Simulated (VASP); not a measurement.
# SnS (F-43m) in VASP: a series of runs

Runs on SnS. Level: PBE. Tasks: single point.

Everything below comes from runs of VASP 6.6.1. Logs are shortened: lines on timing, memory, paths and dates and some standing lists are left out, and cuts for length are marked.

## 1. The structure

It takes space group F-43m (No. 216, cubic). Conventional cell: a = 6.530 Å, b = 6.530 Å, c = 6.530 Å, α = 90.00°, β = 90.00°, γ = 90.00°. Sn (site symmetry -43m) is surrounded by 4 S at 2.83 Å. Around S (site symmetry -43m) lie 4 Sn at 2.83 Å.

Measurements of this composition are mostly on another form, of space group No. 62.

## 2. Single point, PBE

File INCAR:

```
SYSTEM = SnS
PREC = Accurate
ENCUT = 450
EDIFF = 1E-6
ISMEAR = 0
SIGMA = 0.02
LREAL = .FALSE.
LASPH = .TRUE.
NELM = 80
ALGO = Fast
ISIF = 2
LWAVE = .FALSE.
LCHARG = .TRUE.
GGA = PE
LELF = .TRUE.
LVHAR = .TRUE.
NBANDS = 17
```

File KPOINTS:

```
Automatic mesh
0
G
  4 4 4
  0 0 0
```

File POSCAR:

```
SnS
1.0
    0.0000000000      3.2651420000      3.2651420000
    3.2651420000      0.0000000000      3.2651420000
    3.2651420000      3.2651420000      0.0000000000
Sn S
1 1
Direct
    0.0000000000      0.0000000000      0.0000000000
    0.2500000000      0.2500000000      0.2500000000
```

Potentials or basis: VASP PAW PBE potentials, release 64 (Sn_d_GW, S_GW).

On the command line:

```console
cat potpaw_PBE.64/Sn_d_GW/POTCAR potpaw_PBE.64/S_GW/POTCAR > POTCAR
mpirun -np 1 vasp_std > vasp.out
```

OUTCAR:

```text
SYSTEM = SnS
   PREC = Accurate
   ENCUT = 450
   EDIFF = 1E-6
   ISMEAR = 0
   LREAL = .FALSE.
   LASPH = .TRUE.
   NELM = 80
   ISIF = 2
   GGA = PE

 ion  position               nearest neighbor table
   1  0.000  0.000  0.000-
   2  0.250  0.250  0.250-

  LATTYP: Found a face centered cubic cell.
 ALAT       =     6.5302840000

  Lattice vectors:

 A1 = (   0.0000000000,   3.2651420000,   3.2651420000)
 A2 = (   3.2651420000,   0.0000000000,   3.2651420000)
 A3 = (   3.2651420000,   3.2651420000,   0.0000000000)

Analysis of symmetry for initial positions (statically):
=====================================================================
 Subroutine PRICEL returns:
 Original cell was already a primitive cell.

 Routine SETGRP: Setting up the symmetry group for a
 face centered cubic supercell.

 Subroutine GETGRP returns: Found 24 space group operations
 (whereof 24 operations were pure point group operations)
 out of a pool of 48 trial point group operations.

The static configuration has the point symmetry T_d .

Analysis of symmetry for dynamics (positions and initial velocities):
=====================================================================
 Subroutine PRICEL returns:
 Original cell was already a primitive cell.

 Routine SETGRP: Setting up the symmetry group for a
 face centered cubic supercell.

 Subroutine GETGRP returns: Found 24 space group operations
 (whereof 24 operations were pure point group operations)
 out of a pool of 48 trial point group operations.

The dynamic configuration has the point symmetry T_d .

 Subroutine INISYM returns: Found 24 space group operations
 (whereof 24 operations are pure point group operations),
 and found     1 'primitive' translations

----------------------------------------------------------------------------------------

                                     Primitive cell

  volume of cell :      69.6204

  direct lattice vectors                    reciprocal lattice vectors
     0.000000000  3.265142000  3.265142000    -0.153132697  0.153132697  0.153132697
     3.265142000  0.000000000  3.265142000     0.153132697 -0.153132697  0.153132697
     3.265142000  3.265142000  0.000000000     0.153132697  0.153132697 -0.153132697

  length of vectors
     4.617608099  4.617608099  4.617608099     0.265233611  0.265233611  0.265233611

[... 61 lines left out ...]
   ENCUT  =  450.0 eV  33.07 Ry    5.75 a.u.   7.99  7.99  7.99*2*pi/ulx,y,z
   NELM   =     80;   NELMIN=  2; NELMDL= -5     # of ELM steps
   EDIFF  = 0.1E-05   stopping-criterion for ELM
   LREAL  =      F    real-space projection
   EDIFFG = 0.1E-04   stopping-criterion for IOM
   NSW    =      0    number of steps for IOM
   IBRION =     -1    ionic relax: 0-MD 1-quasi-New 2-CG
   NFREE  =      0    steps in history (QN), initial steepest desc. (CG)
   ISIF   =      2    stress and relaxation
   ISYM   =      2    0-nonsym 1-usesym 2-fastsym
   POTIM  = 0.5000    time-step for ionic-motion
   TEBEG  =    0.0;   TEEND  =   0.0 temperature during run
   PSTRESS=    0.0 pullay stress
   NELECT =      20.0000    total number of electrons
   NUPDOWN=      -1.0000    fix difference up-down
   EMIN   =  10.00;   EMAX   =-10.00  energy-range for DOS
   EFERMI =   0.00;   METHOD = LEGACY
   ISMEAR =     0;   SIGMA  =   0.02  broadening in eV -4-tet -1-fermi 0-gaus
   EFERMI_NEDOS =   21; number of points for ismear=-14 and -15
   IALGO  =     68    algorithm
   IMIX   =      4    mixing-type and parameters
     AMIX     =   0.40;   BMIX     =  1.00
     AMIX_MAG =   1.60;   BMIX_MAG =  1.00
  volume/ion in A,a.u.               =      34.81       234.91
  Fermi-wavevector in a.u.,A,eV,Ry     =   1.080205  2.041291 15.875854  1.166842
  Thomas-Fermi vector in A             =   2.216190
   LORBIT       =      0    0 simple, 1 ext, 2 COOP (PROOUT), +10 PAW based schemes
   GGA     = PE    functional components
   LHFCALC =     F    Hartree Fock is set to
   AEXX    =    0.0000 exact exchange contribution
   IVDW    =     0    specifies the selected vdW correction
   LEPSILON=     F    determine dielectric tensor
   LRPA    =     F    only Hartree local field effects (RPA)
 non-spin polarized calculation
 RMM-DIIS sequential band-by-band and
 Gauss-broadening in eV      SIGMA  =   0.02
  energy-cutoff  :      450.00
  volume of cell :       69.62
 maximum number of plane-waves:      1540
   NGX = 15   NGY = 15   NGZ = 15

 number of electron      20.0000006 magnetization

 Free energy of the ion-electron system (eV)
  ---------------------------------------------------
  ext. energy  EPLUGINS =         0.00000000
  ---------------------------------------------------
  free energy    TOTEN  =        -8.32029677 eV

  energy without entropy =       -8.32029677  energy(sigma->0) =       -8.32029677

 E-fermi :   2.5601     XC(G=0):  -7.9708

 val. band max:        2.4718398322   @ k =  -0.2500   0.5000   0.2500
 cond. band min:       2.6554867434   @ k =   0.5000   0.5000   0.0000
 fundamental gap:      0.1836469112
 Fermi energy:         2.5600654411

 k-point     1 :       0.0000    0.0000    0.0000
  band No.  band energies     occupation
      1     -19.1973      2.00000
      2     -19.1973      2.00000
      3     -19.1973      2.00000
      4     -19.1854      2.00000
      5     -19.1854      2.00000
      6     -10.5105      2.00000
[... 137 lines left out ...]
      4     -19.1863      2.00000
      5     -19.1837      2.00000
      6      -9.7716      2.00000
[... 9 lines left out ...]
     16      11.5023      0.00000
     17      11.7022      0.00000

------------------------ aborting loop because EDIFF is reached ----------------------------------------

  FORCE on cell =-STRESS in cart. coord.  units (eV):
  Direction    XX          YY          ZZ          XY          YZ          ZX
  --------------------------------------------------------------------------------------
  -------------------------------------------------------------------------------------
  Total       -0.1233878     -0.1233878     -0.1233878     -0.0000000     -0.0000000      0.0000000
  in kB       -2.8395305     -2.8395305     -2.8395305     -0.0000000     -0.0000000      0.0000000
  external PRESSURE =      -2.8395305 kB  Pullay stress =       0.0000000 kB

 VOLUME and BASIS-vectors are now :
 -----------------------------------------------------------------------------
  energy-cutoff  :      450.00
  volume of cell :       69.62
      direct lattice vectors                 reciprocal lattice vectors
     0.000000000  3.265142000  3.265142000    -0.153132697  0.153132697  0.153132697
     3.265142000  0.000000000  3.265142000     0.153132697 -0.153132697  0.153132697
     3.265142000  3.265142000  0.000000000     0.153132697  0.153132697 -0.153132697

 POSITION                                       TOTAL-FORCE (eV/Angst)
 -----------------------------------------------------------------------------------
      0.00000      0.00000      0.00000         0.000000      0.000000      0.000000
      1.63257      1.63257      1.63257        -0.000000     -0.000000     -0.000000
 -----------------------------------------------------------------------------------
    total drift:                               -0.000000     -0.000000     -0.000000

  FREE ENERGIE OF THE ION-ELECTRON SYSTEM (eV)
  ---------------------------------------------------
  free  energy   TOTEN  =        -8.3202967684 eV

  energy  without entropy=       -8.3202967684  energy(sigma->0) =       -8.32029677
```

OSZICAR:

```text
N       E                     dE             d eps       ncg     rms          rms(c)
DAV:   1     0.112141844461E+03    0.11214E+03   -0.77851E+03   334   0.553E+03
DAV:   2     0.434085707662E+01   -0.10780E+03   -0.10445E+03   437   0.635E+02
DAV:   3    -0.832698109811E+01   -0.12668E+02   -0.12467E+02   448   0.154E+02
[... 14 lines left out ...]
RMM:  18    -0.832029214301E+01   -0.76062E-05   -0.73828E-05   335   0.979E-02    0.106E-02
RMM:  19    -0.832029384631E+01   -0.17033E-05   -0.28986E-05   342   0.163E-01    0.962E-03
RMM:  20    -0.832029628176E+01   -0.24355E-05   -0.29395E-05   327   0.113E-01    0.943E-03
RMM:  21    -0.832029659921E+01   -0.31745E-06   -0.12151E-05   339   0.128E-01    0.979E-03
RMM:  22    -0.832029676836E+01   -0.16915E-06   -0.89827E-06   291   0.126E-01
   1 F= -.83202968E+01 E0= -.83202968E+01  d E =-.381264E-11
```

stdout:

```text
POSCAR found type information on POSCAR SnS
 POSCAR found :  2 types and       2 ions
 scaLAPACK will be used
 LDA part: xc-table for (Slater+PW92), standard interpolation
 POSCAR, INCAR and KPOINTS ok, starting setup
 FFT: planning ... GRIDC
 FFT: planning ... GRID_SOFT
 FFT: planning ... GRID
 WAVECAR not read
 entering main loop
```

It took 11 s on 1 thread of Intel Xeon 6975P-C (Granite Rapids), shared host; peak memory 0.17 GiB.

What came out:

```yaml
Free_energy: -8.3203 eV
Pressure: -0.3 GPa
Band_gap_on_the_k_mesh: 0.18 eV, indirect (least direct gap 0.75 eV)
```

Levels at points of the mesh, in eV from the valence-band top:
```csv
k point,band 8,band 9,band 10,band 11,band 12,band 13
"(0.00, 0.00, 0.00)",-2.38,-2.38,-2.38,1.81,1.81,1.81
"(0.50, 0.00, 0.00)",-2.86,-2.86,-2.04,2.50,2.50,3.18
"(0.50, 0.50, 0.00)",-3.52,-3.52,-0.56,0.18,4.46,4.46
```

Caveat: spin-orbit coupling is left out, which moves the levels of the heavy elements.

## 3. Single point, PBE

File INCAR:

```
  PREC = Accurate
  ENCUT = 500
  EDIFF = 1E-6
  ISMEAR = 0
  SIGMA = 0.02
  LREAL = False
  LASPH = True
  NELM = 100
  ALGO = Normal
  ISIF = 2
  LWAVE = False
  LCHARG = True
  GGA = PE
  LELF = True
  LVHAR = True
  NBANDS = 17
```

File KPOINTS:

```
Automatic mesh
0
Gamma
  3 3 3
```

POSCAR is that of step 2.

Potentials or basis: VASP PAW PBE potentials, release 64 (Sn_d_GW, S_GW).

On the command line:

```console
cat potpaw_PBE.64/Sn_d_GW/POTCAR potpaw_PBE.64/S_GW/POTCAR > POTCAR
mpirun -np 1 vasp_std > vasp.out
```

It took 12 s on 1 thread of Intel Xeon Platinum 8375C at 2.90GHz (Ice Lake), shared host; peak memory 0.2 GiB.

It converged, with:

```yaml
Free_energy: -8.3868 eV
Pressure: -0.8 GPa
Band_gap_on_the_k_mesh: 0.96 eV, indirect (least direct gap 1.17 eV)
```

Levels at points of the mesh, in eV from the valence-band top:
```
           k point  band 6  band 7  band 8  band 9  band 10  band 11  band 12  band 13  band 14  band 15
(0.00, 0.00, 0.00)  -12.48   -4.46   -1.87   -1.87    -1.87     2.36     2.36     2.36     5.98     8.27
```

Caveat: the k mesh is coarse (spacing up to 0.56 Å⁻¹), so the values aren't converged; spin-orbit coupling is left out, which moves the levels of the heavy elements; an odd mesh through Γ misses points on the zone boundary, where band edges often lie.

## 4. Single point, PBE

File INCAR:

```
SYSTEM = SnS
  ALGO = Fast
  EDIFF = 1E-7
  ENCUT = 450
  GGA = PE
  ISIF = 2
  ISMEAR = 0
  LASPH = .TRUE.
  LCHARG = .FALSE.
  LREAL = .FALSE.
  LWAVE = .FALSE.
  NELM = 60
  PREC = Accurate
  SIGMA = 0.02
```

File KPOINTS:

```
k-points
0
G
  3 3 3
  0 0 0
```

POSCAR is that of step 3.

On the command line:

```console
cat potpaw_PBE.64/Sn_d_GW/POTCAR potpaw_PBE.64/S_GW/POTCAR > POTCAR
mpirun -np 1 vasp_std > vasp.out
```

It took 15 s on 1 thread of Intel Xeon 6975P-C (Granite Rapids), shared host; peak memory 0.18 GiB.

The run converged. Its results:

| Item | Value |
| --- | --- |
| Free energy | -8.3871 eV |
| Pressure | -0.8 GPa |
| Band gap on the k mesh | 0.96 eV, indirect (least direct gap 1.16 eV) |

Levels at points of the mesh, in eV from the valence-band top:
```tsv
k point	band 8	band 9	band 10	band 11	band 12	band 13
(0.00, 0.00, 0.00)	-1.87	-1.87	-1.87	2.36	2.36	2.36
```

Caveat: the k mesh is coarse (spacing up to 0.56 Å⁻¹), so the values aren't converged; spin-orbit coupling is left out, which moves the levels of the heavy elements; an odd mesh through Γ misses points on the zone boundary, where band edges often lie.

## 5. The runs side by side

| k mesh | cutoff (eV) | mesh quality | gap on the mesh (eV) | pressure (GPa) |
| --- | --- | --- | --- | --- |
| 4 × 4 × 4 | 450 | not flagged | 0.18 | -0.3 |
| 3 × 3 × 3 | 500 | coarse | 0.96 | -0.8 |
| 3 × 3 × 3 | 450 | coarse | 0.96 | -0.8 |

Alike in all rows: task single point; level PBE; potentials or basis VASP PAW PBE potentials, release 64 (Sn_d_GW, S_GW); no spin polarisation; cell as given; smearing gaussian 0.02 eV.

Caveats: some runs use coarse meshes; spin-orbit coupling is left out, which moves the levels of the heavy elements; an odd mesh through Γ misses points on the zone boundary, where band edges often lie (some runs).

Total energies depend on the potentials used, so only differences within one code and one set of settings carry meaning.
